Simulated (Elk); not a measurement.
Input of an Elk 11.2.3 (patched build) run:

Contents of elk.in:

```
tasks
  0
  21

xctype
  100 208 12

rgkmax
  8.0

gmaxvr
  14.0

lmaxapw
  9

lmaxo
  8

nrmtscf
  1.5

nempty
  8

epsengy
  1e-05

maxscl
  80

stype
  3

swidth
  0.001837466

metagga
  .true.

plot1d
  3 80
  0.0 0.0 0.0
  0.5 0.0 0.0
  0.5 0.1843750321 -0.1843750321

sppath
  './'

avec
  4.04621392831 2.33608270071 14.33353616468
  -4.04621392831 2.33608270071 14.33353616468
  0.00000000000 -4.67216540142 14.33353616468

atoms
  3
  'Bi.in'
  1
  0.0000000000 0.0000000000 0.0000000000   0.000 0.000 0.000
  'Tl.in'
  1
  0.5000000000 0.5000000000 0.5000000000   0.000 0.000 0.000
  'Se.in'
  2
  0.2611963700 0.2611963700 0.2611963700   0.000 0.000 0.000
  0.7388036300 0.7388036300 0.7388036300   0.000 0.000 0.000

ngridk
  7 7 7
```

The input Bi.in:

```
 'Bi'                                       : spsymb
 'bismuth'                                  : spname
  -83.0000                                  : spzn
   380947.9285                              : spmass
  0.219529E-06    2.8000    49.7254    700    : rminsp, rmt, rmaxsp, nrmt
  24                                        : nstsp
   1   0   1   2.00000  T                   : nsp, lsp, ksp, occsp, spcore
   2   0   1   2.00000  T
   2   1   1   2.00000  T
   2   1   2   4.00000  T
   3   0   1   2.00000  T
   3   1   1   2.00000  T
   3   1   2   4.00000  T
   3   2   2   4.00000  T
   3   2   3   6.00000  T
   4   0   1   2.00000  T
   4   1   1   2.00000  T
   4   1   2   4.00000  T
   4   2   2   4.00000  T
   4   2   3   6.00000  T
   4   3   3   6.00000  T
   4   3   4   8.00000  T
   5   0   1   2.00000  T
   5   1   1   2.00000  T
   5   1   2   4.00000  T
   5   2   2   4.00000  F
   5   2   3   6.00000  F
   6   0   1   2.00000  F
   6   1   1   1.00000  F
   6   1   2   2.00000  F
   1                                        : apword
    0.1500   0  F                           : apwe0, apwdm, apwve
   0                                        : nlx
   5                                        : nlorb
   0   2                                    : lorbl, lorbord
    0.1500   0  F                           : lorbe0, lorbdm, lorbve
    0.1500   1  F
   1   2                                    : lorbl, lorbord
    0.1500   0  F                           : lorbe0, lorbdm, lorbve
    0.1500   1  F
   2   2                                    : lorbl, lorbord
    0.1500   0  F                           : lorbe0, lorbdm, lorbve
    0.1500   1  F
   2   2                                    : lorbl, lorbord
    0.1500   0  F                           : lorbe0, lorbdm, lorbve
   -0.9498   0  T
   0   2                                    : lorbl, lorbord
    0.1500   0  F                           : lorbe0, lorbdm, lorbve
   -0.5393   0  T
```

Contents of Tl.in:

```
 'Tl'                                       : spsymb
 'thallium'                                 : spname
  -81.0000                                  : spzn
   372567.9643                              : spmass
  0.222222E-06    2.8000    52.0168    700    : rminsp, rmt, rmaxsp, nrmt
  23                                        : nstsp
   1   0   1   2.00000  T                   : nsp, lsp, ksp, occsp, spcore
   2   0   1   2.00000  T
   2   1   1   2.00000  T
   2   1   2   4.00000  T
   3   0   1   2.00000  T
   3   1   1   2.00000  T
   3   1   2   4.00000  T
   3   2   2   4.00000  T
   3   2   3   6.00000  T
   4   0   1   2.00000  T
   4   1   1   2.00000  T
   4   1   2   4.00000  T
   4   2   2   4.00000  T
   4   2   3   6.00000  T
   4   3   3   6.00000  T
   4   3   4   8.00000  T
   5   0   1   2.00000  T
   5   1   1   2.00000  F
   5   1   2   4.00000  F
   5   2   2   4.00000  F
   5   2   3   6.00000  F
   6   0   1   2.00000  F
   6   1   1   1.00000  F
   1                                        : apword
    0.1500   0  F                           : apwe0, apwdm, apwve
   0                                        : nlx
   5                                        : nlorb
   0   2                                    : lorbl, lorbord
    0.1500   0  F                           : lorbe0, lorbdm, lorbve
    0.1500   1  F
   1   2                                    : lorbl, lorbord
    0.1500   0  F                           : lorbe0, lorbdm, lorbve
    0.1500   1  F
   2   2                                    : lorbl, lorbord
    0.1500   0  F                           : lorbe0, lorbdm, lorbve
    0.1500   1  F
   1   2                                    : lorbl, lorbord
    0.1500   0  F                           : lorbe0, lorbdm, lorbve
   -2.5798   0  T
   2   2                                    : lorbl, lorbord
    0.1500   0  F                           : lorbe0, lorbdm, lorbve
   -0.5217   0  T
```

File Se.in:

```
 'Se'                                       : spsymb
 'selenium'                                 : spname
  -34.0000                                  : spzn
   143935.2749                              : spmass
  0.342997E-06    2.4000    37.1314    500    : rminsp, rmt, rmaxsp, nrmt
  12                                        : nstsp
   1   0   1   2.00000  T                   : nsp, lsp, ksp, occsp, spcore
   2   0   1   2.00000  T
   2   1   1   2.00000  T
   2   1   2   4.00000  T
   3   0   1   2.00000  T
   3   1   1   2.00000  T
   3   1   2   4.00000  T
   3   2   2   4.00000  F
   3   2   3   6.00000  F
   4   0   1   2.00000  F
   4   1   1   2.00000  F
   4   1   2   2.00000  F
   1                                        : apword
    0.1500   0  F                           : apwe0, apwdm, apwve
   0                                        : nlx
   5                                        : nlorb
   0   2                                    : lorbl, lorbord
    0.1500   0  F                           : lorbe0, lorbdm, lorbve
    0.1500   1  F
   1   2                                    : lorbl, lorbord
    0.1500   0  F                           : lorbe0, lorbdm, lorbve
    0.1500   1  F
   2   2                                    : lorbl, lorbord
    0.1500   0  F                           : lorbe0, lorbdm, lorbve
    0.1500   1  F
   2   2                                    : lorbl, lorbord
    0.1500   0  F                           : lorbe0, lorbdm, lorbve
   -1.9444   0  T
   0   2                                    : lorbl, lorbord
    0.1500   0  F                           : lorbe0, lorbdm, lorbve
   -0.6402   0  T
```

Potentials or basis: APW+lo.

Command:

```sh
$ OMP_NUM_THREADS=4 elk
```

Question: What does it give for the band gap on the k mesh?

Answer: 0.64 eV, direct.

Question: Estimate the band gap along the path.

Answer: 0.64 eV, direct.

Levels at the corners of the path, in eV from the valence-band top:
```
point  band 30  band 31  band 32  band 33  band 34  band 35  band 36  band 37
    Γ    -2.12    -1.54    -1.54     0.00     0.64     1.83     1.83     5.56
    L    -2.63    -2.15    -1.96    -1.86     2.58     3.21     3.41     4.18
   B1    -3.26    -2.24    -1.51    -1.24     2.48     2.62     3.56     4.09
```

Caveat: this is a model potential without an energy functional, so only levels have meaning; spin-orbit coupling is left out, which as a rule narrows the gap of such compounds by several tenths of an eV; some core charge leaks from the spheres.

Time and hardware: the TB-mBJ band structure behind this (4 atoms in its input) took 11 min on 4 threads of Arm Neoverse V1. The host was shared with other jobs.
